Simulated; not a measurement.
Theory: DFT PBE, scalar-relativistic, plane waves, PAW. All cells share a 420 eV cutoff and Γ-centred k meshes spaced at most about 0.3 Å⁻¹ (about 0.25 or finer for metals, 2π included). No spin polarisation.

Each guess is relaxed in cell and atoms at zero pressure, on a coarse mesh first where it starts far from rest and then on a converged one. The steps can't lower the symmetry of the start, but it can rise. Energies are static (0 K, no zero-point motion).

Two unrelaxed guesses for Al₂Cu:

A.

```yaml
crystal:
  lattice:
    - [4.78318, 0.00000, 0.00000]
    - [-2.39159, 4.14235, 0.00000]
    - [0.00000, 0.00000, 4.44307]
  atoms:
    - { symbol: Al, position: [0.00000, 0.00000, 0.00000] }
    - { symbol: Al, position: [0.00000, 0.33333, 0.50000] }
    - { symbol: Al, position: [0.66667, 0.66667, 0.50000] }
    - { symbol: Al, position: [0.33333, 0.00000, 0.50000] }
    - { symbol: Cu, position: [0.66667, 0.33333, 0.00000] }
    - { symbol: Cu, position: [0.33333, 0.66667, 0.00000] }
```

B.

```yaml
crystal:
  lattice:
    - [4.36205, 0.00000, 0.00000]
    - [-2.18102, 3.77764, 0.00000]
    - [0.00000, 0.00000, 2.67120]
  atoms:
    - { symbol: Al, position: [0.66667, 0.33333, 0.66667] }
    - { symbol: Al, position: [0.33333, 0.66667, 0.33333] }
    - { symbol: Cu, position: [0.00000, 0.00000, 0.00000] }
```

Question: Do they relax into the same structure? If not, which is lower?

Answer: No. A ends lower, by 50 meV/atom. A: P-62m at 14.7 Å³/atom → P-62m at 14.8 Å³/atom; B: P-3m1 at 14.7 Å³/atom → P-3m1 at 15.3 Å³/atom. Counting all near atoms (those within 1.25 times the shortest distance at each site; a plus sign parts nearer from farther groups), the end of A has Al 12, Cu 12 and the end of B has Al 3+8, Cu 6+2. End of A. Conventional cell: a = 4.830 Å, c = 4.388 Å. Al on a site of symmetry -62m is surrounded by 6 Al at 2.76 Å and 6 Cu at 2.79 Å; Al on a site of symmetry m2m has 4 Cu at 2.70 Å and 8 Al at 2.74–2.90 Å; Cu has 9 Al at 2.70–2.79 Å and 3 Cu at 2.79 Å. End of B. Conventional cell: a = 4.196 Å, c = 3.014 Å. Around Al lie 3 Cu at 2.54 Å, 8 Al at 2.85–3.01 Å and 3 Cu at 3.31 Å; Cu is surrounded by 6 Al at 2.54 Å, 2 Cu at 3.01 Å and 6 Al at 3.31 Å.

Ends held by symmetry can be saddle points. Neither end is the lowest form computed: that has the fluorite type, space group Fm-3m (No. 225), is reached from a Materials Project cell (its symmetry changed) and lies 169 meV/atom below the better end. Some types were kept out of the candidates beforehand, so the set may lack a known form.
